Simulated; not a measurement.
Input, command and steps of a relaxation.

```yaml
crystal:
  lattice:
    - [5.0832710557, 5.0832710557, 7.0988987441]
    - [5.0832710557, -5.0832710557, -7.0988987441]
    - [-5.0832710557, 5.0832710557, -7.0988987441]
  atoms:
    - { symbol: Si, position: [0.7020352407, 0.6010176204, 0.6010176204] }
    - { symbol: Si, position: [0.7211866153, 0.1105933076, 0.1105933076] }
    - { symbol: Si, position: [0.1998207871, 0.1123413922, 0.6095580188] }
    - { symbol: Si, position: [0.1998207871, 0.5874793949, 0.0902627684] }
    - { symbol: Si, position: [0.5090673585, 0.5247696673, 0.2297573132] }
    - { symbol: Si, position: [0.4880052789, 0.0221389007, 0.7315632142] }
    - { symbol: Si, position: [0.0139110689, 0.0327343831, 0.2375129655] }
    - { symbol: Si, position: [-0.0213419234, 0.4989826678, 0.7116988245] }
    - { symbol: Si, position: [0.5090673585, 0.4842976911, 0.7793100453] }
    - { symbol: Si, position: [0.4880052789, 0.9658663781, 0.2564420646] }
    - { symbol: Si, position: [-0.0213419234, 0.9796754089, 0.7669592521] }
    - { symbol: Si, position: [0.0139110689, 0.4811766857, 0.2763981033] }
    - { symbol: Si, position: [0.2965926047, 0.6448370202, 0.6500488232] }
    - { symbol: Si, position: [0.2965926047, 0.1517555845, 0.1465437815] }
    - { symbol: Si, position: [0.7572568864, 0.1286284432, 0.6286284432] }
    - { symbol: Si, position: [0.8101130563, 0.6550565281, 0.1550565281] }
    - { symbol: O, position: [0.8259715022, 0.7876502638, 0.7151319902] }
    - { symbol: O, position: [0.846180601, 0.2958354262, 0.2283289493] }
    - { symbol: O, position: [0.3420782493, 0.2984969832, 0.7310911435] }
    - { symbol: O, position: [0.310934493, 0.7786818717, 0.1817651551] }
    - { symbol: O, position: [0.1858930094, 0.144991826, 0.2228663841] }
    - { symbol: O, position: [0.1516679431, 0.6064381497, 0.6967242695] }
    - { symbol: O, position: [0.6832904486, 0.6367498883, 0.217737841] }
    - { symbol: O, position: [0.6309894818, 0.1289652739, 0.6836770293] }
    - { symbol: O, position: [0.8259715022, 0.5383212384, 0.610839512] }
    - { symbol: O, position: [0.846180601, 0.0503451748, 0.1178516516] }
    - { symbol: O, position: [0.310934493, 0.0322526213, 0.6291693379] }
    - { symbol: O, position: [0.3420782493, 0.5435812661, 0.1109871058] }
    - { symbol: O, position: [0.4376581243, 0.5996198642, 0.766941553] }
    - { symbol: O, position: [0.4207039061, 0.0845408901, 0.2419420323] }
    - { symbol: O, position: [0.8862596699, 0.0768680568, 0.7549705064] }
    - { symbol: O, position: [0.9432838571, 0.5977793109, 0.2601014381] }
    - { symbol: O, position: [0.1858930094, 0.5409011834, 0.4630266253] }
    - { symbol: O, position: [0.1516679431, 0.0452297934, 0.9549436737] }
    - { symbol: O, position: [0.6309894818, 0.0020242079, 0.4473124525] }
    - { symbol: O, position: [0.6832904486, 0.5465405603, 0.9655526076] }
    - { symbol: O, position: [0.5715584747, 0.4885181506, 0.6579367164] }
    - { symbol: O, position: [0.5929761636, 0.9934306249, 0.167763675] }
    - { symbol: O, position: [0.0467026234, 1.0100424381, 0.6477936693] }
    - { symbol: O, position: [0.0848051412, 0.4836515244, 0.1624688888] }
    - { symbol: O, position: [0.4376581243, 0.3380382601, 0.1707165713] }
    - { symbol: O, position: [0.4207039061, 0.836163016, 0.6787618738] }
    - { symbol: O, position: [0.9432838571, 0.8455045462, 0.183182419] }
    - { symbol: O, position: [0.8862596699, 0.3093916131, 0.6312891635] }
    - { symbol: O, position: [0.5715584747, 0.5830403241, 0.4136217583] }
    - { symbol: O, position: [0.5929761636, 0.0995455387, 0.9252124887] }
    - { symbol: O, position: [0.0848051412, 0.1011536168, 0.4223362524] }
    - { symbol: O, position: [0.0467026234, 0.5366601853, 0.8989089541] }
    - { symbol: Cu, position: [0.2403904744, 0.8701952372, 0.8701952372], spin: 2.0 }
  host:
    lattice:
      - [5.0832710557, 0.0, 0.0]
      - [0.0, 5.0832710557, 0.0]
      - [0.0, 0.0, 7.0988987441]
    atoms:
      - { symbol: Si, position: [0.7060628816, 0.7060628816, 0.5] }
      - { symbol: Si, position: [0.7939371184, 0.2060628816, 0.75] }
      - { symbol: Si, position: [0.2060628816, 0.7939371184, 0.25] }
      - { symbol: Si, position: [0.2939371184, 0.2939371184, 0.0] }
      - { symbol: O, position: [0.9063931382, 0.7588500266, 0.3257041561] }
      - { symbol: O, position: [0.0936068618, 0.2411499734, 0.8257041561] }
      - { symbol: O, position: [0.7588500266, 0.9063931382, 0.6742958439] }
      - { symbol: O, position: [0.2588500266, 0.5936068618, 0.0757041561] }
      - { symbol: O, position: [0.2411499734, 0.0936068618, 0.1742958439] }
      - { symbol: O, position: [0.4063931382, 0.7411499734, 0.4242958439] }
      - { symbol: O, position: [0.5936068618, 0.2588500266, 0.9242958439] }
      - { symbol: O, position: [0.7411499734, 0.4063931382, 0.5757041561] }
total_charge: 1
basis:
  ecutwfc: 420
  xc_grid: 2
kpoints:
  mp_grid: { grid: [2, 2, 2], shift: [0.5, 0.5, 0.5] }
hamiltonian:
  xc: pbe
scf:
  occupations: { method: gaussian, width: 0.01 }
output:
  forces: true
  stress: false
  eigenvalues: true
  populations: true
  charged_corrections:
    defect_position: [0.125, 0.8125, 0.8125]
    epsilon: [[4.1123, 0.0, 0.0], [0.0, 4.1123, 0.0], [0.0, 0.0, 3.9219]]
magnetization:
  spin_polarized: true
relax:
  adjacent_minimum: "off"
  f_tol: 0.025
  max_steps: 45
```

```bash
dft run input.yaml --threads 4 --pin off --max-ram 10240MiB --backend cpu --events-out ev --progress --plain --runs-dir out
```

All numbers below come from DFT PBE, scalar-relativistic, plane waves, PAW.

The cell holds a point defect: Cu interstitial, charge +1.

Of 14 frames 4 are shown, positions in Å and forces in eV/Å; the SCF threshold varies from step to step. The mark taken_back stands on steps that the optimiser undid.

```xyz
49
Lattice="5.0833 5.0833 7.0989 5.0833 -5.0833 -7.0989 -5.0833 5.0833 -7.0989" Properties=species:S:1:pos:R:3:forces:R:3 pbc="T T T" step=1 free_energy_over_end_meV_per_atom=28.77
Si    3.5686    3.5686   -3.5494   -0.6041   -0.6041    0.0000
Si    3.6660    3.6660    3.5494    0.8102    0.8102    0.0000
Si   -1.5117    3.5432   -3.7062    0.7568   -0.6381   -0.1142
Si    3.5432   -1.5117   -3.3927   -0.6381    0.7568    0.1142
Si    4.0874    1.0881   -1.7425    0.1928    0.0696    0.0253
Si   -1.1255    6.0869   -1.8862    0.9191   -0.1755    0.7139
Si   -0.9702    1.1117   -1.8197   -0.1468    0.0698    0.1065
Si   -1.1898    0.9728   -8.7460   -1.2133   -0.2163    0.6454
Si    1.0881    4.0874   -5.3564    0.0696    0.1928   -0.0253
Si    6.0869   -1.1255   -5.2127   -0.1755    0.9191   -0.7139
Si    0.9728   -1.1898  -12.5507   -0.2163   -1.2133   -0.6454
Si    1.1117   -0.9702   -5.2792    0.0698   -0.1468   -0.1065
Si    1.4812    1.5342   -7.0868    0.4507    0.2494    1.1206
Si    1.5342    1.4812   -0.0121    0.2494    0.4507   -1.1206
Si    1.3077    6.3910    0.0000   -0.0297   -0.0297    0.0000
Si    6.6597    1.5764    0.0000   -0.0377   -0.0377    0.0000
O     4.5673    3.8300   -4.8046    0.4204    0.4643    0.0492
O     4.6445    3.9582    2.2860   -0.2677   -0.0944    0.1623
O    -0.4601    3.9379   -4.8806   -0.2596    0.0184    0.1295
O     4.6149   -1.4537   -4.6108    0.4328   -0.5234    0.0809
O     0.5491    1.3408   -1.2918    0.1406   -0.0649    0.2557
O     0.3120    1.2299   -8.1743    0.2969   -0.0563   -1.3780
O     5.6033    1.3434   -1.2153   -0.0630   -0.0035   -0.0538
O     0.3877    6.0272   -1.2895   -0.1548    0.0332   -0.1121
O     3.8300    4.5673   -2.2943    0.4643    0.4204   -0.0492
O     3.9582    4.6445    4.8129   -0.0944   -0.2677   -0.1623
O    -1.4537    4.6149   -2.4881   -0.5234    0.4328   -0.0809
O     3.9379   -0.4601   -2.2183    0.0184   -0.2596   -0.1295
O     1.3742    3.0753   -6.5942   -0.0425   -0.2521   -0.2220
O     1.3384    2.9387    0.6689   -0.0164   -0.1540    0.4545
O     1.0581    7.9521    0.3863    0.0206    0.2403    0.1566
O     6.5115    3.0785    0.6063   -0.0117    0.1078    0.0417
O     1.3408    0.5491   -5.8071   -0.0649    0.1406   -0.2557
O    -3.8534    5.3953   -6.0235   -0.0563    0.2969    1.3780
O     0.9440    5.4710    1.2895    0.0332   -0.1548    0.1121
O     1.3434    5.6033   -5.8836   -0.0035   -0.0630    0.0538
O     2.0442    3.7666   -4.0811    0.1597    0.0214    0.0595
O     7.2113   -1.1828   -4.0337   -0.4455   -0.7880    0.1782
O     2.0788   -1.6040  -11.4373   -0.4046    0.6414    0.1330
O     2.0637   -1.2016   -3.9847    0.1782   -0.0820    0.0838
O     3.0753    1.3742   -0.5047   -0.2521   -0.0425    0.2220
O     2.9387    1.3384   -7.7678   -0.1540   -0.0164   -0.4545
O     8.1617    1.4282   -0.6063    0.1078   -0.0117   -0.0417
O     2.8688    6.1414   -0.3863    0.2403    0.0206   -0.1566
O     3.7666    2.0442   -3.0178    0.0214    0.1597   -0.0595
O    -1.1828    7.2113   -3.0652   -0.7880   -0.4455   -0.1782
O    -1.2016    2.0637   -3.1142   -0.0820    0.1782   -0.0838
O    -1.6040    2.0788   -9.8594    0.6414   -0.4046   -0.1330
Cu    1.2220    1.2220  -10.6483    0.0515    0.0515    0.0000
49
Lattice="5.0833 5.0833 7.0989 5.0833 -5.0833 -7.0989 -5.0833 5.0833 -7.0989" Properties=species:S:1:pos:R:3:forces:R:3 pbc="T T T" step=5 free_energy_over_end_meV_per_atom=10.03
Si    3.5426    3.5426   -3.5494    0.2732    0.2732    0.0000
Si    3.6133    3.6133    3.5494    0.0500    0.0500    0.0000
Si   -1.4576    3.4899   -3.5634   -0.3293    0.1962    0.0133
Si    3.4899   -1.4576   -3.5354    0.1962   -0.3293   -0.0133
Si    4.0208    1.0309   -1.7283   -0.0553    0.0724   -0.0152
Si   -1.0351    6.0990   -1.8191   -0.1540   -0.1026   -0.2673
Si   -0.9958    0.9985   -1.7034    0.0208    0.0570   -0.0165
Si   -1.1511    1.0468   -8.8977    0.2070   -0.0013   -0.3195
Si    1.0309    4.0208   -5.3706    0.0724   -0.0553    0.0152
Si    6.0990   -1.0351   -5.2798   -0.1026   -0.1540    0.2673
Si    1.0468   -1.1511  -12.3990   -0.0013    0.2070    0.3195
Si    0.9985   -0.9958   -5.3955    0.0570    0.0208    0.0165
Si    1.4497    1.5389   -7.2340    0.1390   -0.0441   -0.1514
Si    1.5389    1.4497    0.1351   -0.0441    0.1390    0.1514
Si    1.4660    6.5493    0.0000   -0.0307   -0.0307    0.0000
Si    6.5732    1.4899    0.0000    0.0391    0.0391    0.0000
O     4.6168    3.8472   -4.7409   -0.1235   -0.2984   -0.1470
O     4.5530    3.9084    2.2633    0.0922    0.0649    0.0608
O    -0.4862    3.8520   -4.8062    0.1342   -0.1048   -0.0790
O     4.6226   -1.3874   -4.7109   -0.2452    0.3791   -0.0801
O     0.4993    1.1535   -1.0687   -0.1642   -0.2477    0.0886
O     0.4822    1.3033   -8.5971    0.1132    0.1426    0.3710
O     5.5478    1.2422   -1.2328    0.0584   -0.0896   -0.0194
O     0.4927    6.1958   -1.2684   -0.1664    0.1577   -0.0332
O     3.8472    4.6168   -2.3580   -0.2984   -0.1235    0.1470
O     3.9084    4.5530    4.8356    0.0649    0.0922   -0.0608
O    -1.3874    4.6226   -2.3880    0.3791   -0.2452    0.0801
O     3.8520   -0.4862   -2.2927   -0.1048    0.1342    0.0790
O     1.2680    3.0412   -6.6604   -0.1599    0.0687    0.0891
O     1.3756    2.9781    0.6640    0.0548   -0.0462   -0.3877
O     1.2317    8.1064    0.4611    0.1212   -0.1031   -0.0496
O     6.3980    3.0129    0.5377   -0.0541    0.0195    0.0244
O     1.1535    0.4993   -6.0302   -0.2477   -0.1642   -0.0886
O    -3.7800    5.5655   -5.6007    0.1426    0.1132   -0.3710
O     1.1125    5.5760    1.2684    0.1577   -0.1664    0.0332
O     1.2422    5.5478   -5.8661   -0.0896    0.0584    0.0194
O     2.0405    3.7145   -4.1301    0.0138   -0.0892   -0.1060
O     7.1148   -1.3400   -4.0079    0.1338    0.0756    0.0163
O     2.0908   -1.5538  -11.2275   -0.0051   -0.1547    0.0171
O     2.0110   -1.1674   -4.1315    0.0811    0.1271   -0.0106
O     3.0412    1.2680   -0.4385    0.0687   -0.1599   -0.0891
O     2.9781    1.3756   -7.7629   -0.0462    0.0548    0.3877
O     8.0962    1.3147   -0.5377    0.0195   -0.0541   -0.0244
O     3.0232    6.3150   -0.4611   -0.1031    0.1212    0.0496
O     3.7145    2.0405   -2.9688   -0.0892    0.0138    0.1060
O    -1.3400    7.1148   -3.0910    0.0756    0.1338   -0.0163
O    -1.1674    2.0110   -2.9674    0.1271    0.0811    0.0106
O    -1.5538    2.0908  -10.0692   -0.1547   -0.0051   -0.0171
Cu    1.4721    1.4721  -10.6483   -0.1232   -0.1232    0.0000
49
Lattice="5.0833 5.0833 7.0989 5.0833 -5.0833 -7.0989 -5.0833 5.0833 -7.0989" Properties=species:S:1:pos:R:3:forces:R:3 pbc="T T T" step=10 free_energy_over_end_meV_per_atom=0.33 taken_back
Si    3.5296    3.5296   -3.5494   -0.0669   -0.0669    0.0000
Si    3.5846    3.5846    3.5494   -0.1094   -0.1094    0.0000
Si   -1.2411    3.4773   -3.3664    0.0853   -0.0031    0.0485
Si    3.4773   -1.2411   -3.7325   -0.0031    0.0853   -0.0485
Si    3.9101    1.0080   -1.6282   -0.0522   -0.0467    0.0349
Si   -0.9942    6.1675   -1.7557   -0.3057   -0.0991   -0.0508
Si   -0.9811    0.8925   -1.5642    0.0655    0.0708    0.1131
Si   -1.2248    1.2450   -9.2081    0.5420    0.0176   -0.1896
Si    1.0080    3.9101   -5.4707   -0.0467   -0.0522   -0.0349
Si    6.1675   -0.9942   -5.3432   -0.0991   -0.3057    0.0508
Si    1.2450   -1.2248  -12.0886    0.0176    0.5420    0.1896
Si    0.8925   -0.9811   -5.5347    0.0708    0.0655   -0.1131
Si    1.3120    1.5052   -7.4061    0.0325    0.1242   -0.2252
Si    1.5052    1.3120    0.3072    0.1242    0.0325    0.2252
Si    1.6143    6.6976    0.0000   -0.0324   -0.0324    0.0000
Si    6.4870    1.4037    0.0000    0.0123    0.0123    0.0000
O     4.8077    3.5751   -4.5508    0.0126   -0.0469   -0.0133
O     4.5429    3.8559    2.2836   -0.0473   -0.0034    0.0236
O    -0.4269    3.6422   -4.7568    0.0131    0.0070   -0.0170
O     4.6374   -0.8721   -4.8160    0.0304    0.0178   -0.0040
O     0.4264    0.7587   -0.7492   -0.1293   -0.0307   -0.1126
O     0.4359    1.4004   -8.8569   -0.1665    0.0067    0.0709
O     5.4818    1.1030   -1.2413    0.0162    0.0136   -0.0052
O     0.3932    6.6229   -1.0687    0.1200    0.0431    0.0333
O     3.5751    4.8077   -2.5481   -0.0469    0.0126    0.0133
O     3.8559    4.5429    4.8153   -0.0034   -0.0473   -0.0236
O    -0.8721    4.6374   -2.2829    0.0178    0.0304    0.0040
O     3.6422   -0.4269   -2.3421    0.0070    0.0131    0.0170
O     1.1174    3.0085   -6.8340    0.0004    0.0006    0.0382
O     1.2108    2.8611    0.6856   -0.0020    0.0717    0.0091
O     1.5885    8.1290    0.7705    0.0275   -0.1163   -0.1417
O     6.2948    2.9367    0.4917   -0.0044   -0.0220    0.0136
O     0.7587    0.4264   -6.3497   -0.0307   -0.1293    0.1126
O    -3.6829    5.5192   -5.3409    0.0067   -0.1665   -0.0709
O     1.5396    5.4765    1.0687    0.0431    0.1200   -0.0333
O     1.1030    5.4818   -5.8576    0.0136    0.0162    0.0052
O     2.1875    3.5193   -4.4395    0.0322   -0.0021    0.0307
O     7.1058   -1.3617   -4.0455    0.0388    0.0296    0.0082
O     2.2471   -1.5164  -10.8420   -0.0352   -0.0472    0.0043
O     2.0424   -0.8906   -4.3957    0.0252   -0.0148    0.0377
O     3.0085    1.1174   -0.2649    0.0006    0.0004   -0.0382
O     2.8611    1.2108   -7.7845    0.0717   -0.0020   -0.0091
O     8.0199    1.2115   -0.4917   -0.0220   -0.0044   -0.0136
O     3.0457    6.6718   -0.7705   -0.1163    0.0275    0.1417
O     3.5193    2.1875   -2.6594   -0.0021    0.0322   -0.0307
O    -1.3617    7.1058   -3.0534    0.0296    0.0388   -0.0082
O    -0.8906    2.0424   -2.7032   -0.0148    0.0252   -0.0377
O    -1.5164    2.2471  -10.4547   -0.0472   -0.0352   -0.0043
Cu    1.3109    1.3109  -10.6483   -0.0729   -0.0729    0.0000
49
Lattice="5.0833 5.0833 7.0989 5.0833 -5.0833 -7.0989 -5.0833 5.0833 -7.0989" Properties=species:S:1:pos:R:3:forces:R:3 pbc="T T T" step=14 free_energy_over_end_meV_per_atom=0.00
Si    3.5301    3.5301   -3.5494    0.0000    0.0000    0.0000
Si    3.5741    3.5741    3.5494    0.0144    0.0144    0.0000
Si   -1.2139    3.4755   -3.3554    0.0036    0.0010   -0.0021
Si    3.4755   -1.2139   -3.7435    0.0010    0.0036    0.0021
Si    3.9019    1.0168   -1.6190    0.0026   -0.0051   -0.0031
Si   -1.0007    6.1636   -1.7515    0.0034   -0.0001    0.0025
Si   -0.9757    0.8865   -1.5623    0.0000   -0.0041    0.0004
Si   -1.2207    1.2636   -9.2318   -0.0098   -0.0002    0.0040
Si    1.0168    3.9019   -5.4799   -0.0051    0.0026    0.0031
Si    6.1636   -1.0007   -5.3474   -0.0001    0.0034   -0.0025
Si    1.2636   -1.2207  -12.0649   -0.0002   -0.0098   -0.0040
Si    0.8865   -0.9757   -5.5366   -0.0041    0.0000   -0.0004
Si    1.3038    1.5015   -7.4174    0.0008    0.0010    0.0000
Si    1.5015    1.3038    0.3185    0.0010    0.0008    0.0000
Si    1.6159    6.6991    0.0000   -0.0033   -0.0033    0.0000
Si    6.4887    1.4054    0.0000    0.0000    0.0000    0.0000
O     4.8317    3.5564   -4.5214    0.0005   -0.0123   -0.0028
O     4.5397    3.8480    2.2874   -0.0088   -0.0060    0.0043
O    -0.4111    3.6398   -4.7530   -0.0015    0.0025    0.0044
O     4.6367   -0.8399   -4.8237   -0.0001   -0.0004    0.0032
O     0.4210    0.7373   -0.7354    0.0018    0.0003   -0.0030
O     0.4261    1.4035   -8.8644    0.0083    0.0227    0.0229
O     5.4745    1.1159   -1.2366   -0.0013    0.0002    0.0035
O     0.3778    6.6434   -1.0515   -0.0028    0.0000   -0.0009
O     3.5564    4.8317   -2.5775   -0.0123    0.0005    0.0028
O     3.8480    4.5397    4.8115   -0.0060   -0.0088   -0.0043
O    -0.8399    4.6367   -2.2752   -0.0004   -0.0001   -0.0032
O     3.6398   -0.4111   -2.3459    0.0025   -0.0015   -0.0044
O     1.1125    3.0032   -6.8448   -0.0002   -0.0014   -0.0078
O     1.1882    2.8497    0.6885    0.0070   -0.0016    0.0085
O     1.6052    8.1183    0.7952    0.0038   -0.0003   -0.0011
O     6.3015    2.9330    0.5052    0.0029   -0.0024   -0.0017
O     0.7373    0.4210   -6.3635    0.0003    0.0018    0.0030
O    -3.6798    5.5093   -5.3334    0.0227    0.0083   -0.0229
O     1.5601    5.4611    1.0515    0.0000   -0.0028    0.0009
O     1.1159    5.4745   -5.8623    0.0002   -0.0013   -0.0035
O     2.2083    3.4999   -4.4666   -0.0051   -0.0027   -0.0061
O     7.0994   -1.3664   -4.0493   -0.0022   -0.0152    0.0077
O     2.2698   -1.5112  -10.8208    0.0055   -0.0004   -0.0014
O     2.0387   -0.8629   -4.3996    0.0035    0.0012    0.0039
O     3.0032    1.1125   -0.2541   -0.0014   -0.0002    0.0078
O     2.8497    1.1882   -7.7873   -0.0016    0.0070   -0.0085
O     8.0163    1.2182   -0.5052   -0.0024    0.0029    0.0017
O     3.0350    6.6885   -0.7952   -0.0003    0.0038    0.0011
O     3.4999    2.2083   -2.6323   -0.0027   -0.0051    0.0061
O    -1.3664    7.0994   -3.0496   -0.0152   -0.0022   -0.0077
O    -0.8629    2.0387   -2.6993    0.0012    0.0035   -0.0039
O    -1.5112    2.2698  -10.4759   -0.0004    0.0055    0.0014
Cu    1.2683    1.2683  -10.6483    0.0002    0.0002    0.0000
```

The run took 13 min on 4 threads of Arm Neoverse V1 (shared host), peak memory 3 GiB.